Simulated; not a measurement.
Compressing ScH$_{2}$: a fit and a missing row

ScH$_{2}$, Fm-3m, a = 4.776 Å. The structure is a COD entry; whether it is the stable form wasn't checked. The program: PBE, PAW, 420 eV, Γ-centred 16×16×16 mesh on 3 atoms, Gaussian smearing 0.10 eV; no spin polarisation. Symmetry fixes shape and atoms, so the cell is only scaled; pressure is positive in compression.

| V (Å³/atom) | P (GPa) |
| --- | --- |
| 7.987 | ? |
| 8.259 | 10.82 |
| 8.532 | 6.67 |
| 8.804 | 3.09 |
| 9.076 | -0.01 |
| 9.348 | -2.68 |
| 9.621 | -5.00 |
| 9.984 | -7.61 |

Take V0 = 9.076 Å³/atom, count pressures from its P0 = -0.01 GPa, fit the third-order Birch–Murnaghan form to the other rows, and predict the missing pressure.

With the Eulerian strain f = ½[(V0/V)^(2/3) − 1] and y = (P − P0)/[3f(1 + 2f)^(5/2)], the form is the line y = B0 + 1.5 B0 (B0′ − 4) f. Rows (f, y): 0.03245, 95.1; 0.02103, 95.5; 0.01025, 95.8; -0.00975, 95.9; -0.01907, 96.1; -0.03079, 96.4. Means f = 0.0006867, y = 95.800; Σ(Δf)² = 0.003004, ΣΔfΔy = -0.05419; the slope is their ratio. y = 95.81 − 18.04 f GPa, so B0 = 95.8 GPa and B0′ = 4 + 2 × (-18.04)/(3 × 95.81) = 3.87. At V = 7.987, f = 0.04447, y = 95.01 and P = 15.67 GPa. The run gave 15.63 GPa, so the fit is 0.04 GPa too high, a small miss on the scale of the series.

Wall time of the runs with 3 atoms in the input, where recorded: PBE cell relaxation, 2 s on 4 threads of Intel Xeon 6975P-C (Granite Rapids); PBE single point (7 runs), 2 to 2.2 s each on one thread (processor not recorded). The times give a sense of scale, and aren't a controlled comparison. Some hosts were shared, and the program was a development build.
